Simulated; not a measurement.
A first try at a scan of one input key of CdSe, space group Fm-3m, using the program, Python API.

Contents of `cdse.cif`:
```cif
data_CdSe
_cell_length_a 4.064390
_cell_length_b 4.064390
_cell_length_c 4.064390
_cell_angle_alpha 60.00000
_cell_angle_beta 60.00000
_cell_angle_gamma 60.00000
_symmetry_space_group_name_H-M 'P 1'
_symmetry_Int_Tables_number 1
loop_
_symmetry_equiv_pos_as_xyz
'x, y, z'
loop_
_atom_site_label
_atom_site_type_symbol
_atom_site_fract_x
_atom_site_fract_y
_atom_site_fract_z
Cd1 Cd    0.000000    0.000000    0.000000
Se2 Se    0.500000    0.500000    0.500000
```

`edit.py`:
```python
# -*- coding: utf-8 -*-
"""Editing single keys of the input for CdSe."""

import warnings

import dft as az
from ase.io import read

warnings.simplefilter("ignore", az.DeckWarning)

atoms = read("cdse.cif")
crystal = az.Crystal.from_ase(atoms)

base = (
    crystal.calculation()
    .functional(az.Functional.PBESOL)
    .occupations("fixed")
    .kpoints(mesh=(6, 6, 6))
    .band_table()
)
typed = base.input()
rows = []
for value in [1, 2, 3]:
    edited = typed.set(az.key.basis.xc_grid, value)
    summary = az.Session.from_dict(edited).plan().execute().report
    rows.append((value, summary["free_energy_ev"], summary["n_iterations"], len(summary["eigenvalues_ev"][0]) if "eigenvalues_ev" in summary else 0))
print("       xc grid            F eV      iterations    bands listed")
for row in rows:
    print(f"{str(row[0]):>14s}  {row[1]:14.5f}  {row[2]:14d}  {row[3]:14d}")
```

```console
$ python edit.py
RunWarning: iter 1: σ=0 fill of 18 bands saw a band overlap (occupied 9.9023 eV > unoccupied 9.3697 eV) — on an unconverged iterate often a transient of an unconverged empty band; one that stands at the close is told there (band_overlap_at_count); if the run fails to converge, the spectrum is likely genuinely metallic [...]
RunWarning: the bands overlap at the fill by count (18 filled at each k-point of a channel): the highest filled level, 9.858174 eV at k-index 8, stands 0.5151 eV over the lowest empty one, 9.343048 eV at k-index 12, so that a fill of the lowest levels lies lower and no gap is reported. A metal, or a carrier in a [...]
       xc grid            F eV      iterations    bands listed
             1    -13609.16755               6              22
             2    -13609.16755               6              22
             3    -13609.16755               6              22
```
(Warnings from the package without file and line, shortened.)

The script ran to its end, but the result can't be trusted. Why?

The fault: fixed occupations, though the bands overlap at this level of theory. The change:

```diff
--- before
+++ after
@@ -16,3 +16,3 @@
     .functional(az.Functional.PBESOL)
-    .occupations("fixed")
+    .occupations("fermi_dirac", width=0.1)
     .kpoints(mesh=(6, 6, 6))
```

After the fix:

```console
$ python edit.py
       xc grid            F eV      iterations    bands listed
             1    -13609.19259               6              22
             2    -13609.19259               6              22
             3    -13609.19259               6              22
```

What to keep in mind:
- Absolute energies stand on the zero of these potentials, so only differences at equal settings mean something. A total without «per atom» is that of the whole cell that was run.
- The mesh is modest for a metal, so energies can be off by several to tens of meV an atom and pressures by half a GPa or more; differences at equal mesh fare better.
- This is a high-temperature or high-pressure form, not the ambient phase.
- This cell is a computed structure, which may not be the phase found in nature.
- Wall time of the script: 3.7 s on 1 thread of Arm Neoverse V2, on a shared host, peak memory 0.44 GiB.
